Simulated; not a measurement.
# YSb: further runs on the relaxed cell

The task here is to estimate one member of a computed series from the others.

The COD entry's cell or inner coordinates are ideal or old and differ from later refinements, so a difference from it is no clean test against experiment.

Method: DFT PBE, scalar-relativistic, plane waves, PAW.

1 further run of the same task is left out (set aside as unsound or not needed).

### Starting point

It takes space group Fm-3m (No. 225, cubic). The conventional cell has a = 6.204 Å, b = 6.204 Å, c = 6.204 Å, α = 90.00°, β = 90.00°, γ = 90.00°. Around Y (site symmetry m-3m) lie 6 Sb at 3.10 Å. Sb (site symmetry m-3m) has 6 Y at 3.10 Å as nearest neighbours.

Coordinates:

```
CELL_PARAMETERS angstrom
0.00000 3.10215 3.10215
3.10215 0.00000 3.10215
3.10215 3.10215 0.00000
ATOMIC_POSITIONS crystal
Y 0.50000 0.50000 0.50000
Sb 0.00000 0.00000 0.00000
```

This cell was relaxed beforehand with the same method: volume 29.85 Å³/atom, gap on the mesh none (metal).

The first run:

input.yaml reads:

```yaml
crystal:
  lattice:
    - [0.0, 3.1021527122, 3.1021527122]
    - [3.1021527122, 0.0, 3.1021527122]
    - [3.1021527122, 3.1021527122, 0.0]
  atoms:
    - { symbol: "Y", position: [0.5, 0.5, 0.5] }
    - { symbol: Sb, position: [0.0, 0.0, 0.0] }
basis:
  ecutwfc: 420
kpoints:
  mp_grid: { grid: [12, 12, 12] }
  band_path:
    path:
      - [[0.0, 0.0, 0.0], [0.5, 0.0, 0.5], [0.625, 0.25, 0.625]]
      - [[0.375, 0.375, 0.75], [0.0, 0.0, 0.0], [0.5, 0.5, 0.5], [0.5, 0.25, 0.75], [0.5, 0.0, 0.5]]
    npoints: 14
hamiltonian:
  xc: pbe
scf:
  occupations: { method: gaussian, width: 0.1 }
  n_extra_bands: 6
output:
  forces: true
  stress: true
  eigenvalues: true
  populations: true
  dos: { projected: true, de: 0.02, nscf_kmesh: { grid: [18, 18, 18] } }
  bader: true
  write_density: true
  write_potential: true
  elf: true
  volumetric_format: npy
```

Run with:

```console
$ dft run input.yaml --threads 1 --pin off --max-ram 2560MiB --backend cpu --events-out ev --progress --plain --runs-dir out
```

Steps of the session up to this table: Bands, states and charges; The cell as listed, for comparison; Volume × 0.97; Volume × 1.03; The cell scaled to 0.94 of its volume; The cell scaled to 1.06 of its volume; The cell scaled to 0.91 of its volume; The cell scaled to 1.10 of its volume; Point at V/V0 = 0.88.

One table of the session follows, with a row left open; its other results are not shown here.

It belongs to the step «Energy against volume». 

| volume (Å³/atom) | energy above the lowest point (meV/atom) | pressure (GPa) |
| --- | --- | --- |
| 26.271 | 99.9 | 9.92 |
| 27.166 | ? | ? |
| 28.062 | 22.4 | 4.22 |
| 28.958 | 5.3 | 1.95 |
| 29.853 | 0.0 | 0.00 |
| 30.749 | 4.9 | -1.68 |
| 31.644 | 18.4 | -3.12 |
| 32.838 | 47.9 | -4.73 |

**Question.** Estimate the row for volume (Å³/atom) = 27.166.

Worked estimate for «energy above the lowest point (meV/atom)». A straight line through the neighbours (26.271, 99.9) and (28.062, 22.4) gives 99.9 + (22.4 − 99.9) × (27.166 − 26.271) / (28.062 − 26.271) = 61.2; a parabola fitted to 3 rows on both sides gives 54.0.

The run gave: energy above the lowest point (meV/atom): 53.2; pressure (GPa): 6.85. In «energy above the lowest point (meV/atom)» the line misses by +8.0 and the parabola by +0.8.

Wall time of the runs with 2 atoms in the input, where recorded: PBE single point (9 runs), 3.3 to 34 s each; PBE cell relaxation, 17 s. They ran on one thread of Intel Xeon Platinum 8259CL (Skylake/Cascade Lake). Each time covers all that its run computed. The hosts were shared, and the program was a development build.
